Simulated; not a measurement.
BiO:

```
Bi O
1.0
     1.99990    1.15464    3.12233
    -1.99990    1.15464    3.12233
     0.00000   -2.30928    3.12233
Bi O
1 1
Direct
  0.00727 0.00727 0.00727
  0.26773 0.26773 0.26773
```

The cell comes from a database or a generator and needn't be the stable form of this composition.

| Item | Value |
| --- | --- |
| Program | unnamed code |
| Task | relaxation of cell and atoms |
| Functional | BLYP |
| Potentials or basis | built-in PAW |
| Cutoff | 420 eV (not typed: the program's choice for these potentials) |
| k mesh | 8 × 8 × 8 |
| Occupations | fermi-dirac, width 0.05 eV |
| Spin | no spin polarisation |

At the start: volume 21.63 Å³/atom.

How do energy, volume and symmetry change on relaxing?

It ends after 9 steps and the volume is 22.84 Å³/atom (+5.6 %); space group R3m (No. 160, to 0.05 Å).

Step by step:
| step | energy change (eV) | largest force (eV/Å) | volume (Å³) |
| --- | --- | --- | --- |
| 1 | 0.0000 | 0.0139 | 43.26 |
| 2 | -0.0041 | 0.0194 | 47.21 |
| 3 | -0.0219 | 0.0075 | 45.62 |
| 4 | -0.0222 | 0.0016 | 45.55 |
| 5 | -0.0224 | 0.0013 | 45.52 |
| 6 | -0.0290 | 0.0012 | 45.52 |
| 7 | -0.0289 | 0.0017 | 45.67 |
| 8 | -0.0289 | 0.0014 | 45.68 |
| 9 | -0.0293 | 0.0015 | 45.68 |

Final structure:
```
Bi O
1.0
     2.02042    1.16649    3.23057
    -2.02042    1.16649    3.23057
     0.00000   -2.33298    3.23057
Bi O
1 1
Direct
  0.00955 0.00955 0.00955
  0.26545 0.26545 0.26545
```

Caveat: the plane-wave basis is chosen anew once the cell has moved, so the energies of steps on either side of that aren't comparable; the pressure holds a Pulay correction of +0.3 GPa for the finite cutoff; an odd number of electrons without spin polarisation forces a metal; a magnetic or distorted state may lie lower; the PAW data sets come from PBE, with cores solved anew for the run's functional, which leaves a small shift of forces and pressure.

Time and hardware: the BLYP cell relaxation behind this (2 atoms in its input) took 19 s on 2 threads of Arm Neoverse V2, with a peak memory of 0.37 GiB. Launch command: `dft run input.yaml --threads 2 --pin off --max-ram 5632MiB --backend cpu --events-out ev --progress --plain --runs-dir out`. The host was shared, so the time is rough. The program was a development build.
